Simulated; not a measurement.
Wires are cut from relaxed bulk InTe (Pm-3m, 29.28 Å³/atom, gap on the mesh 0.00 eV); atoms and period are relaxed, and energies count from that bulk.

The calculation used DFT PBE, scalar-relativistic, plane waves, PAW.

Cutoff 420 eV, Gaussian smearing of 0.05 eV, energies at zero smearing, symmetry of each start kept, no spin polarisation.

```csv
start,atoms,k mesh,excess energy (eV per host atom),line energy (eV/Å),period (Å),gap on the mesh (eV),highest filled level or Fermi level under vacuum (eV)
"[111] wire, 8 host atoms a period",8,1×1×5,-0.060,-0.084,5.785,0,4.57
"[111] wire, 14 host atoms a period",14,1×1×5,0.073,0.174,5.891,0,4.74
```

Spin-orbit coupling is left out, which matters for the bands of heavy elements.

Each run keeps its start's symmetry and one magnetic start, so lower states can exist.

Cost: 2 runs of about 11 core-minutes in all, on Intel Xeon Platinum 8488C (Sapphire Rapids) (shared hosts).